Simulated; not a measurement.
All cells below were computed with PBE (plane-wave PAW, no spin polarisation, atoms fixed as given).

Question: Which of them gave these results: no gap, pressure 3.3 GPa, largest force 0.63 eV/Å, largest positive Bader charge +2.40 e?
A.
CaHI (420 eV, 5×5×2 mesh on the cell that ran, as a rule the primitive one, fermi-dirac 0.144 eV)
```
Ca H I
1.0
     4.12177    0.08978    0.07022
     0.08978    4.00999    0.04309
     0.14399    0.08836    8.62733
Ca H I
2 2 2
Direct
  0.00560 0.48855 0.14241
  0.52766 0.99013 0.87063
  0.98369 0.96711 0.00003
  0.51601 0.49681 0.99867
  0.00617 0.50638 0.67803
  0.48121 0.02548 0.33651
```
B.
CsAuI3 (420 eV, 6×6×6 mesh on the cell that ran, as a rule the primitive one, fermi-dirac 0.1 eV)
```cif
data_structure
_symmetry_space_group_name_H-M 'I4/mmm'
_symmetry_Int_Tables_number 139
_cell_length_a 8.2476
_cell_length_b 8.2476
_cell_length_c 12.0388
_cell_angle_alpha 90.000
_cell_angle_beta 90.000
_cell_angle_gamma 90.000
_cell_volume 818.91
loop_
_atom_site_label
_atom_site_type_symbol
_atom_site_symmetry_multiplicity
_atom_site_Wyckoff_symbol
_atom_site_fract_x
_atom_site_fract_y
_atom_site_fract_z
_atom_site_occupancy
Au1 Au 2 a 0.00000 0.00000 0.00000 1
Au2 Au 2 b 0.50000 0.50000 0.00000 1
I1 I 8 h 0.22580 0.22580 0.00000 1
I2 I 4 e 0.00000 0.00000 0.71390 1
Cs1 Cs 4 d 0.50000 0.00000 0.75000 1
```
C.
PaCl4 (420 eV, 5×5×5 mesh on the cell that ran, as a rule the primitive one, gaussian 0.0131 eV)
```
Cl Pa
1.0
    -4.17086    4.17086    3.76105
     4.17086   -4.17086    3.76105
     4.17086    4.17086   -3.76105
Cl Pa
8 2
Direct
  0.36100 0.80400 0.55700
  0.80400 0.74700 0.44300
  0.74700 0.80400 0.94300
  0.80400 0.36100 0.05700
  0.63900 0.19600 0.44300
  0.19600 0.63900 0.94300
  0.25300 0.19600 0.05700
  0.19600 0.25300 0.55700
  0.12500 0.87500 0.25000
  0.87500 0.12500 0.75000
```

Answer: C. The others gave CaHI: gap 3.51 eV, 0.1 GPa; CsAuI3: gap 0.84 eV, 2.1 GPa.

Origins: CaHI, a known structure type with other elements, at an estimated volume; PaCl4, a known structure type with other elements, at an estimated volume; CsAuI3, a database entry at a rescaled volume. Caveats for one or more cells: an odd or shifted mesh can miss the band edges, so this level's true gap may be smaller; no spin-orbit coupling, which can shift this gap by tenths of an eV; many states at the Fermi level without spin polarisation, so a magnetic state may lie lower; the Fermi level lies in a narrow band between gaps, which spin or distortion may split.

Timing: 3 timed runs behind this (inputs of 6 to 10 atoms) needed 31 s to 2.4 min of wall time each, on one thread (processor not recorded). Launch command of the longest: `dft run input.yaml --threads 1 --pin off --max-ram 2560MiB --backend cpu --events-out ev --progress --plain --runs-dir out`. The program was a development build.
